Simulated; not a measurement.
Two-dimensional strain map in ScAl

The calculation used DFT r2SCAN, scalar-relativistic, plane waves, PAW. The runs took a 500 eV cutoff, a Γ-centred 14×14×14 mesh and Gaussian smearing (0.15 eV). No spin polarisation. Energies are free energies at this smearing, counted from the undisturbed cell; pressure is positive in compression.

The starting cell (as given, not relaxed at this level; it stands at 0.0 GPa, and it needn't be the usual structure):

```
CELL_PARAMETERS angstrom
3.37035 0.00000 0.00000
0.00000 3.37035 0.00000
0.00000 0.00000 3.37035
ATOMIC_POSITIONS crystal
Sc 0.50000 0.50000 0.50000
Al 0.00000 0.00000 0.00000
```

The cell is strained by p along both x and y and by q along z, fractional coordinates fixed. Points are written (p, q).

Energy above the undisturbed cell in meV/atom (a dash: not computed):

```
 p \ q  -0.050  -0.025  0.000  0.025  0.050
-0.050   127.0    87.2   57.6   36.7   22.6
-0.025       ?       ?   13.4    5.4    4.2
 0.000       ?     3.8    0.0    3.4      ?
 0.025     7.7     5.6   12.2   25.5   44.4
 0.050    22.9    30.3   45.7   67.5   94.5
```

Problem. Fill in the withheld energies.

Solution. (-0.025, -0.050): 54.8; (-0.025, -0.025): 29.3; (0.000, -0.050): 16.8; (0.000, 0.050): 12.9.

Time and hardware: 25 of the runs behind this (r2SCAN single point; inputs of 2 atoms) took 11 to 36 s of wall time each (median 29 s), on one thread of Intel Xeon at 2.5 GHz (Skylake/Cascade Lake). Launch command: `dft run input.yaml --threads 1 --pin off --max-ram 2560MiB --backend cpu --events-out ev --progress --plain --runs-dir out`. The hosts were shared, and the program was a development build.
